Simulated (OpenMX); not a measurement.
# GaAs (Pmm2) in OpenMX: further runs

Runs on GaAs. Level: PBE. Tasks: single point.

All numbers are computed with OpenMX 3.8.5; they aren't measurements. Logs are shortened: lines on timing, memory, paths and dates and some standing lists are left out, and cuts for length are marked.

## (1) The undisturbed crystal

The structure is orthorhombic, space group Pmm2 (No. 25). The conventional cell has a = 2.675 Å, b = 5.269 Å, c = 2.822 Å, α = 90.00°, β = 90.00°, γ = 90.00°. As (site symmetry mm2) is surrounded by 4 As at 2.68 to 2.82 Å and 2 Ga at 2.82 Å. Ga (site symmetry mm2) is surrounded by 4 Ga at 2.68 to 2.82 Å and 2 As at 2.82 Å.

Measurements of this composition are mostly on another form, of space group No. 216.

## (2) Single point, PBE (atoms moved at random, drawn with an rms of 0.05 Å)

Contents of GaAs.dat:

```
System.CurrrentDirectory             ./
System.Name                          GaAs
DATA.PATH                            ./DFT_DATA13
level.of.stdout                      1
level.of.fileout                     0
Species.Number                       2
<Definition.of.Atomic.Species
  As  As7.0-s2p1d1           As_PBE13
  Ga  Ga7.0-s1p1d1           Ga_PBE13
Definition.of.Atomic.Species>

Atoms.Number                         2
Atoms.SpeciesAndCoordinates.Unit     FRAC
<Atoms.SpeciesAndCoordinates
    1  As   -0.0001760000    0.0063760000   -0.0037540000   7.500  7.500
    2  Ga   -0.0269720000    0.5016870000    0.6458210000   6.500  6.500
Atoms.SpeciesAndCoordinates>

Atoms.UnitVectors.Unit               Ang
<Atoms.UnitVectors
     2.6750630000    0.0000000000    0.0000000000
     0.0000000000    5.2694780000    0.0000000000
     0.0000000000    0.0000000000    2.8221000000
Atoms.UnitVectors>

scf.XcType                           GGA-PBE
scf.SpinPolarization                 off
scf.ElectronicTemperature            580.226
scf.energycutoff                     500.0
scf.maxIter                          100
scf.EigenvalueSolver                 band
scf.Kgrid                            11 5 9
scf.Mixing.Type                      rmm-diisk
scf.Init.Mixing.Weight               0.05
scf.Min.Mixing.Weight                0.001
scf.Max.Mixing.Weight                0.3
scf.Mixing.History                   25
scf.Mixing.StartPulay                8
scf.criterion                        1.0e-8
scf.stress.tensor                    on
MD.Type                              nomd
```

Potentials or basis: OpenMX 2013 PBE set, As7.0-s2p1d1, Ga7.0-s1p1d1, grid cutoff 500 Ry.

Run with:

```console
$ openmx GaAs.dat -nt 1 > GaAs.std
```

GaAs.out:

```text
Required cutoff energy (Ryd) for 3D-grids = 500.0000
      Used cutoff energy (Ryd) for 3D-grids = 500.5403, 487.7115, 555.2355
  Num. of grids of a-, b-, and c-axes = 36, 70, 40

  Num.Grid1.    36
  Num.Grid2.    70
  Num.Grid3.    40

  Cell_Volume =    268.454393650035 (Bohr^3)
  GridVol     =      0.002663238032 (Bohr^3)
  Cell vectors (bohr) of the grid cell (gtv)
    gtv_a =  0.140420446450,  0.000000000000,  0.000000000000
    gtv_b =  0.000000000000,  0.142255278898,  0.000000000000
    gtv_c =  0.000000000000,  0.000000000000,  0.133324892809
    |gtv_a| =  0.140420446450
    |gtv_b| =  0.142255278898
    |gtv_c| =  0.133324892809

***********************************************************

***********************************************************
                  SCF history at MD= 1
***********************************************************

   SCF=   1  NormRD=  1.000000000000  Uele= -24.392381935328
   SCF=   2  NormRD=  0.327057212669  Uele= -24.406824137144
   SCF=   3  NormRD=  0.307836688518  Uele= -24.420342411120
   SCF=   4  NormRD=  0.214526299938  Uele= -24.490012304698
   SCF=   5  NormRD=  0.153201848963  Uele= -24.545053095794
   SCF=   6  NormRD=  0.110099298202  Uele= -24.586642157540
   SCF=   7  NormRD=  0.079313944935  Uele= -24.617528881528
   SCF=   8  NormRD=  0.057223535333  Uele= -24.640295173809
   SCF=   9  NormRD=  0.002781288069  Uele= -24.701786999480
   SCF=  10  NormRD=  0.003301380149  Uele= -24.702237641389
   SCF=  11  NormRD=  0.000182223921  Uele= -24.703026740135
   SCF=  12  NormRD=  0.000060768227  Uele= -24.703024293084
   SCF=  13  NormRD=  0.000006327446  Uele= -24.703021843806
   SCF=  14  NormRD=  0.000000434874  Uele= -24.703020931038
   SCF=  15  NormRD=  0.000000036010  Uele= -24.703020898527
   SCF=  16  NormRD=  0.000000002353  Uele= -24.703020894102

***********************************************************
        Total energy (Hartree) at MD = 1
***********************************************************

  Uele.        -24.703020894102

  Ukin.        188.264332604673
  UH0.       -1728.237519451995
  UH1.           0.001823477581
  Una.        -121.027698147137
  Unl.         -60.393420679812
  Uxc0.        -16.520866209839
  Uxc1.        -16.520866209839
  Ucore.      1571.568648201523
  Uhub.          0.000000000000
  Ucs.           0.000000000000
  Uzs.           0.000000000000
  Uzo.           0.000000000000
  Uef.           0.000000000000
  UvdW           0.000000000000
  Utot.       -182.865566414846

  Note:

  Utot = Ukin+UH0+UH1+Una+Unl+Uxc0+Uxc1+Ucore+Uhub+Ucs+Uzs+Uzo+Uef+UvdW

  Uene:   band energy
  Ukin:   kinetic energy
  UH0:    electric part of screened Coulomb energy
  UH1:    difference electron-electron Coulomb energy
  Una:    neutral atom potential energy
  Unl:    non-local potential energy
  Uxc0:   exchange-correlation energy for alpha spin
  Uxc1:   exchange-correlation energy for beta spin
  Ucore:  core-core Coulomb energy
  Uhub:   LDA+U energy
  Ucs:    constraint energy for spin orientation
  Uzs:    Zeeman term for spin magnetic moment
  Uzo:    Zeeman term for orbital magnetic moment
  Uef:    electric energy by electric field
  UvdW:   semi-empirical vdW energy

  (see also PRB 72, 045121(2005) for the energy contributions)

  Chemical potential (Hartree)      -0.160300234061

***********************************************************
           Eigenvalues (Hartree) of SCF KS-eq.
***********************************************************

   Chemical Potential (Hatree) =  -0.16030023406107
   Number of States            =  28.00000000000001
   Eigenvalues
              Up-spin           Down-spin

   kloop=0
   k1=  -0.45454 k2=  -0.40000 k3=  -0.44444

    1   -1.48239068464136  -1.48239068464136
    2   -1.48014656361678  -1.48014656361678
    3   -1.47993371009597  -1.47993371009597
    4   -1.47879846026947  -1.47879846026947
    5   -1.47804279847169  -1.47804279847169
    6   -0.70817315730527  -0.70817315730527
    7   -0.70427991771921  -0.70427991771921
    8   -0.70407941190850  -0.70407941190850
    9   -0.69868073993121  -0.69868073993121
   10   -0.69162155723332  -0.69162155723332
   11   -0.44102033089737  -0.44102033089737
   12   -0.28897477817343  -0.28897477817343
   13   -0.27094894168884  -0.27094894168884
   14   -0.23659076896239  -0.23659076896239
   15   -0.16050821507759  -0.16050821507759
   16   -0.10578718515074  -0.10578718515074
   17    0.03585328308192   0.03585328308192
   18    0.14631589265767   0.14631589265767
   19    1.29389069809766   1.29389069809766

   kloop=1
   k1=  -0.45454 k2=  -0.40000 k3=  -0.33333

    1   -1.48221682261384  -1.48221682261384
    2   -1.48047878987646  -1.48047878987646
    3   -1.47993415324157  -1.47993415324157
    4   -1.47859231454296  -1.47859231454296
    5   -1.47818453649154  -1.47818453649154
    6   -0.70680012928430  -0.70680012928430
    7   -0.70449945659606  -0.70449945659606
    8   -0.70286880977712  -0.70286880977712
    9   -0.69986097611225  -0.69986097611225
   10   -0.69343634805947  -0.69343634805947
   11   -0.47710846107606  -0.47710846107606
   12   -0.31267712879591  -0.31267712879591
   13   -0.29063206647970  -0.29063206647970
   14   -0.19892289506868  -0.19892289506868
   15   -0.17924388485713  -0.17924388485713
   16   -0.05773418413994  -0.05773418413994
   17    0.04686369666621   0.04686369666621
   18    0.13280000352205   0.13280000352205
   19    1.07566670583949   1.07566670583949

   [... 245 further k-points ...]

   kloop=247
   k1=   0.00000 k2=  -0.00000 k3=   0.00000

    1   -1.48485374574607  -1.48485374574607
    2   -1.48056344960584  -1.48056344960584
    3   -1.47959937135604  -1.47959937135604
    4   -1.47883491514321  -1.47883491514321
    5   -1.47827212491756  -1.47827212491756
    6   -0.71358046003317  -0.71358046003317
    7   -0.70900909452274  -0.70900909452274
    8   -0.69963727662411  -0.69963727662411
    9   -0.69745380873536  -0.69745380873536
   10   -0.69583266191222  -0.69583266191222
   11   -0.66928783711751  -0.66928783711751
   12   -0.44211305400852  -0.44211305400852
   13   -0.36365097337804  -0.36365097337804
   14   -0.01491765991950  -0.01491765991950
   15    0.05260003390347   0.05260003390347
   16    0.11250811325971   0.11250811325971
   17    0.19519768273181   0.19519768273181
   18    0.30996427745986   0.30996427745986
   19    0.94841877157407   0.94841877157407

***********************************************************
                   Mulliken populations
***********************************************************

  Total spin moment (muB)   0.000000000

                    Up spin      Down spin     Sum           Diff
      1   As      7.484820636  7.484820636  14.969641272   0.000000000
      2   Ga      6.515179364  6.515179364  13.030358728   0.000000000

 Sum of MulP: up   =    14.00000 down          =    14.00000
              total=    28.00000 ideal(neutral)=    28.00000

  Decomposed Mulliken populations

    1   As          Up spin      Down spin     Sum           Diff
            multiple
  s           0    0.909781508  0.909781508   1.819563017   0.000000000
   sum over m      0.909781508  0.909781508   1.819563017   0.000000000
  s           1    0.009315452  0.009315452   0.018630904   0.000000000
   sum over m      0.009315452  0.009315452   0.018630904   0.000000000
   sum over m+mul  0.919096961  0.919096961   1.838193921   0.000000000
  px          0    0.489755359  0.489755359   0.979510718   0.000000000
  py          0    0.565648038  0.565648038   1.131296077   0.000000000
  pz          0    0.510530279  0.510530279   1.021060559   0.000000000
   sum over m      1.565933677  1.565933677   3.131867354   0.000000000
   sum over m+mul  1.565933677  1.565933677   3.131867354   0.000000000
  d3z^2-r^2   0    0.999941048  0.999941048   1.999882096   0.000000000
  dx^2-y^2    0    0.999917369  0.999917369   1.999834738   0.000000000
  dxy         0    0.999991783  0.999991783   1.999983565   0.000000000
  dxz         0    0.999971023  0.999971023   1.999942045   0.000000000
  dyz         0    0.999968777  0.999968777   1.999937553   0.000000000
   sum over m      4.999789999  4.999789999   9.999579997   0.000000000
   sum over m+mul  4.999789999  4.999789999   9.999579997   0.000000000

    2   Ga          Up spin      Down spin     Sum           Diff
            multiple
  s           0    0.759548153  0.759548153   1.519096306   0.000000000
   sum over m      0.759548153  0.759548153   1.519096306   0.000000000
   sum over m+mul  0.759548153  0.759548153   1.519096306   0.000000000
  px          0    0.290183204  0.290183204   0.580366407   0.000000000
  py          0    0.231807227  0.231807227   0.463614454   0.000000000
  pz          0    0.236865946  0.236865946   0.473731893   0.000000000
   sum over m      0.758856377  0.758856377   1.517712754   0.000000000
   sum over m+mul  0.758856377  0.758856377   1.517712754   0.000000000
  d3z^2-r^2   0    0.998726537  0.998726537   1.997453073   0.000000000
  dx^2-y^2    0    0.998968694  0.998968694   1.997937388   0.000000000
  dxy         0    0.999693431  0.999693431   1.999386863   0.000000000
  dxz         0    0.999739903  0.999739903   1.999479807   0.000000000
  dyz         0    0.999646268  0.999646268   1.999292537   0.000000000
   sum over m      4.996774834  4.996774834   9.993549668   0.000000000
   sum over m+mul  4.996774834  4.996774834   9.993549668   0.000000000

***********************************************************
       xyz-coordinates (Ang) and forces (Hartree/Bohr)
***********************************************************

<coordinates.forces
  2
    1    As     2.67459   0.03360   2.81151  -0.000434536104 -0.002673618425 -0.000382172231
    2    Ga     2.60291   2.64363   1.82257   0.000262390711  0.002109488599  0.000330687267
coordinates.forces>

***********************************************************
       Fractional coordinates of the final structure
***********************************************************

     1     As     0.99982400000000   0.00637600000000   0.99624600000000
     2     Ga     0.97302800000000   0.50168700000000   0.64582100000000
```

Wall time 40 s (1 thread of Arm Neoverse V1, shared host); peak memory 0.7 GiB.

The run converged, but some of its settings lie outside the range that counts as converged, so its numbers aren't taken as properties of the crystal.

Results:

| Property | Result |
| --- | --- |
| Free energy | -4976.0351 eV |
| Pressure | 6.1 GPa |
| Largest force | 0.141 eV/Å |
| Band gap on the k mesh | none (metal or under the smearing width) |

Caveat: the basis of atomic orbitals isn't converged, which shifts pressures, moduli and gaps.

## (3) Single point, PBE (atoms moved at random, drawn with an rms of 0.05 Å)

Edit GaAs.dat of step 2 so:

```diff
@@ -7,4 +7,4 @@
 <Definition.of.Atomic.Species
-  As  As7.0-s2p1d1           As_PBE13
-  Ga  Ga7.0-s1p1d1           Ga_PBE13
+  As  As7.0-s3p2d1           As_PBE13
+  Ga  Ga7.0-s2p2d1           Ga_PBE13
 Definition.of.Atomic.Species>
```

Potentials or basis: OpenMX 2013 PBE set, As7.0-s3p2d1, Ga7.0-s2p2d1, grid cutoff 500 Ry.

Run with:

```console
$ openmx GaAs.dat -nt 1 > GaAs.std
```

GaAs.out:

```text
Required cutoff energy (Ryd) for 3D-grids = 500.0000
      Used cutoff energy (Ryd) for 3D-grids = 500.5403, 487.7115, 555.2355
  Num. of grids of a-, b-, and c-axes = 36, 70, 40

  Num.Grid1.    36
  Num.Grid2.    70
  Num.Grid3.    40

  Cell_Volume =    268.454393650035 (Bohr^3)
  GridVol     =      0.002663238032 (Bohr^3)
  Cell vectors (bohr) of the grid cell (gtv)
    gtv_a =  0.140420446450,  0.000000000000,  0.000000000000
    gtv_b =  0.000000000000,  0.142255278898,  0.000000000000
    gtv_c =  0.000000000000,  0.000000000000,  0.133324892809
    |gtv_a| =  0.140420446450
    |gtv_b| =  0.142255278898
    |gtv_c| =  0.133324892809

***********************************************************

***********************************************************
                  SCF history at MD= 1
***********************************************************

   SCF=   1  NormRD=  1.000000000000  Uele= -24.403026553165
   SCF=   2  NormRD=  0.345475726145  Uele= -24.420992662606
   SCF=   3  NormRD=  0.322930269879  Uele= -24.438356083314
   SCF=   4  NormRD=  0.218661518663  Uele= -24.526209445333
[... 180 lines left out ...]
   sum over m+mul  1.495159645  1.495159645   2.990319290   0.000000000
  d3z^2-r^2   0    0.999857197  0.999857197   1.999714395   0.000000000
  dx^2-y^2    0    0.999816570  0.999816570   1.999633140   0.000000000
  dxy         0    0.999923929  0.999923929   1.999847858   0.000000000
  dxz         0    0.999894026  0.999894026   1.999788051   0.000000000
  dyz         0    0.999901941  0.999901941   1.999803882   0.000000000
   sum over m      4.999393663  4.999393663   9.998787326   0.000000000
   sum over m+mul  4.999393663  4.999393663   9.998787326   0.000000000

    2   Ga          Up spin      Down spin     Sum           Diff
            multiple
  s           0    0.784463152  0.784463152   1.568926304   0.000000000
   sum over m      0.784463152  0.784463152   1.568926304   0.000000000
  s           1    0.015655644  0.015655644   0.031311288   0.000000000
   sum over m      0.015655644  0.015655644   0.031311288   0.000000000
   sum over m+mul  0.800118796  0.800118796   1.600237591   0.000000000
  px          0    0.286049131  0.286049131   0.572098261   0.000000000
  py          0    0.247865636  0.247865636   0.495731271   0.000000000
  pz          0    0.239170674  0.239170674   0.478341349   0.000000000
   sum over m      0.773085441  0.773085441   1.546170881   0.000000000
  px          1   -0.000586480 -0.000586480  -0.001172961   0.000000000
  py          1    0.000861646  0.000861646   0.001723292   0.000000000
  pz          1   -0.003851699 -0.003851699  -0.007703399   0.000000000
   sum over m     -0.003576534 -0.003576534  -0.007153068   0.000000000
   sum over m+mul  0.769508907  0.769508907   1.539017813   0.000000000
  d3z^2-r^2   0    0.998446322  0.998446322   1.996892643   0.000000000
  dx^2-y^2    0    0.998659659  0.998659659   1.997319318   0.000000000
  dxy         0    0.999401456  0.999401456   1.998802911   0.000000000
  dxz         0    0.999479191  0.999479191   1.998958382   0.000000000
  dyz         0    0.999451971  0.999451971   1.998903942   0.000000000
   sum over m      4.995438598  4.995438598   9.990877196   0.000000000
   sum over m+mul  4.995438598  4.995438598   9.990877196   0.000000000

***********************************************************
       xyz-coordinates (Ang) and forces (Hartree/Bohr)
***********************************************************

<coordinates.forces
  2
    1    As     2.67459   0.03360   2.81151  -0.000284264022 -0.002150920827  0.000173569649
    2    Ga     2.60291   2.64363   1.82257   0.000113890276  0.001578827932 -0.000211281652
coordinates.forces>

***********************************************************
       Fractional coordinates of the final structure
***********************************************************

     1     As     0.99982400000000   0.00637600000000   0.99624600000000
     2     Ga     0.97302800000000   0.50168700000000   0.64582100000000
```

Run time: 60 s. Hardware: 1 thread of Arm Neoverse V1, shared host; peak memory 0.78 GiB.

What came out:

```yaml
Free_energy: -4976.3170 eV
Pressure: 3.1 GPa
Largest_force: 0.112 eV/Å
Band_gap_on_the_k_mesh: none (metal or under the smearing width)
```

Forces on the atoms (eV/Å):
```
As  -0.015 -0.111  0.009
Ga   0.006  0.081 -0.011
```

Caveat: the basis of atomic orbitals isn't converged, which shifts pressures, moduli and gaps.

## (4) For comparison

An earlier run on the cell as given: functional PBE; potentials or basis OpenMX 2013 PBE set, As7.0-s3p2d2, Ga7.0-s3p2d2, grid cutoff 500 Ry; k mesh 11 × 5 × 9; occupations fermi-dirac, width 0.05 eV; no spin polarisation.

* Pressure: 1.4 GPa
* Band gap on the k mesh: none (metal or under the smearing width)
